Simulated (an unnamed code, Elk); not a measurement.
## HgPd by two all-electron programs

```
Hg Pd
1.0
     3.02995    0.00000    0.00000
     0.00000    3.02995    0.00000
     0.00000    0.00000    3.69200
Hg Pd
1 1
Cartesian
  0.0000 0.0000 0.0000
  1.5150 1.5150 1.8460
```

Atoms are numbered in the order listed.

The geometry is COD entry 1537801, unchecked; take it as a test cell.

Spin polarisation is left out, and whether a magnetic state lies lower isn't shown here.

Spin–orbit coupling is left out, though it moves levels of the heavy atoms by tenths of an eV or more.

All numbers are computed: DFT, PBE, all-electron LAPW, scalar-relativistic (unnamed code); DFT, PBE, all-electron APW+lo, Dirac cores, scalar-relativistic bands (Elk 11.2.3 with local patches).

For LAPW: a Γ-centred 11×11×9 k mesh, Fermi–Dirac smearing of 0.05 eV, basis error target 0.5 meV/atom, no spin polarisation. Elk uses a Γ-centred 11×11×9 k mesh, Fermi–Dirac smearing of 0.0816 eV, R·Kmax = 8 on the mean sphere radius, lmax = 10.

Levels are in eV from the Fermi level of each run, named by the unnamed code's filling and matched by band index.

```csv
quantity,unnamed code,Elk,difference
"third level below zero at X (0.000, 0.500, 0.000)",-3.509,-3.503,+0.006
"highest filled level at X (0.000, 0.500, 0.000)",-2.015,-2.005,+0.010
"lowest empty level at X (0.000, 0.500, 0.000)",0.177,0.188,+0.011
"third level below zero at R (0.000, 0.500, 0.500)",-1.493,-1.498,-0.005
"highest filled level at R (0.000, 0.500, 0.500)",-0.864,-0.867,-0.003
"lowest empty level at R (0.000, 0.500, 0.500)",1.983,1.991,+0.008
"third level below zero at Γ (0.000, 0.000, 0.000)",-1.551,-1.543,+0.008
"highest filled level at Γ (0.000, 0.000, 0.000)",-1.423,-1.412,+0.011
"lowest empty level at Γ (0.000, 0.000, 0.000)",2.698,2.709,+0.011
```

**Question.** How closely do the listed levels (all under 8 eV) agree, and where least?

**Answer.** On average within 8 meV; the largest difference is 11 meV, for the highest filled level at Γ (0.000, 0.000, 0.000). Mesh, smearing or basis can differ between the runs, so the differences give a measure of numerical error and don't rank the programs.

Wall times with 2 atoms in the input: unnamed code, 94 s on one thread (processor not recorded). Time covers all that its run computed. Some hosts were shared, so the times are rough. The unnamed code was a development build.
